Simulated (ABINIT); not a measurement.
Crystal: LaSe.

```
CELL_PARAMETERS angstrom
0.00000 3.03000 3.03000
3.03000 0.00000 3.03000
3.03000 3.03000 0.00000
ATOMIC_POSITIONS crystal
La 0.00000 0.00000 0.00000
Se 0.50000 0.50000 0.50000
```

Base run:

| Property | Result |
| --- | --- |
| Program | ABINIT 10.8.3 (patched build) |
| Functional | BP86 |
| Potentials or basis | JTH PAW PBE v2.0 |
| Cutoff | 680 eV |
| k mesh | 8 × 8 × 8 |
| Occupations | fermi-dirac, width 0.05 eV |
| Spin | no spin polarisation |

Its results: band gap on the k mesh none (metal or under the smearing width); pressure 2.3 GPa.

Task: After a change of settings the same cell gave: band gap on the k mesh none (metal or under the smearing width); pressure 3.6 GPa. Which change was it?
A. functional from BP86 to PBEsol
B. functional from BP86 to RPBE
C. functional from BP86 to LDA-PZ; potentials or basis from JTH PAW PBE v2.0 to JTH PAW LDA v2.0
D. functional from BP86 to PBEsol; k mesh from 8 × 8 × 8 to 6 × 6 × 6

Result: B.

Caveats: the PAW data sets were made with another functional, which shifts forces and pressure a little; spin-orbit coupling is left out, which moves the levels of the heavy elements.

Runs at the PBE level aren't shown here.

Timing: 7 timed runs behind this (inputs of 2 atoms) took 25 s to 2.9 min of wall time each (median 2.3 min), on one thread of Arm Neoverse V1. Among them: PBEsol single point, 25 s; RPBE band structure, 2.5 min. Launch command: `abinit run.abi > log 2>&1`. The times give a sense of scale, and aren't a controlled comparison. The hosts were shared with other jobs, which can slow a run.
